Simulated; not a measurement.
# NbW under changes of volume

One of the cells (16.911 Å³/atom); the others are scaled copies at fixed shape and fractional positions:

```
W Nb
1.0
     1.61743   -2.27363    0.00000
     1.61743    2.27363    0.00000
     0.00000    0.00000    4.59849
W Nb
1 1
Cartesian
  1.6174 0.0000 2.2992
  0.0000 0.0000 0.0000
```

The cell comes from a database or a generator and needn't be the stable form of this composition.

```yaml
Program: an electronic-structure code
Functional: PBE
Potentials_or_basis: all-electron LAPW, scalar-relativistic
Cutoff: 295 eV (chosen from the basis error)
Basis_error_allowed: 0.0005 eV/atom
k_mesh: 10 × 10 × 6
Occupations: fermi-dirac, width 0.05 eV
Spin: no spin polarisation
```

```csv
volume (Å³/atom),energy over the lowest point (meV/atom),pressure (GPa)
15.896,52.74,17.0
16.234,23.32,11.0
16.572,6.14,5.5
16.911,0.00,0.6
17.249,3.79,-3.9
17.587,16.53,-7.9
17.925,?,?
```

Task: What does the run at 17.925 Å³/atom give?

Result: Energy over the lowest point 37.36 meV/atom; pressure -11.6 GPa.

Worked out: A Birch-Murnaghan fit of order 3 (a polynomial in V^(-2/3)) to the other rows has its minimum at 16.94 Å³/atom with B0 = V·E''(V) = 233 GPa and B' = 4.3 at fixed shape and positions, which overstates the stiffness. It gives 37.31 meV/atom at 17.925 Å³/atom, against the run's 37.36, and -dE/dV = -11.6 GPa, against -11.6.

Energies are extrapolated to zero smearing.

Time and hardware: 7 timed runs behind this (PBE single point; inputs of 2 atoms) needed 47 to 52 s of wall time each (median 50 s), on one thread of Intel Xeon Platinum 8488C (Sapphire Rapids). Launch command: `dft run input.yaml --threads 1 --pin off --max-ram 3072MiB --backend cpu --events-out ev --progress --plain --runs-dir out`. The hosts were shared, so the times are rough. The program was a development build.
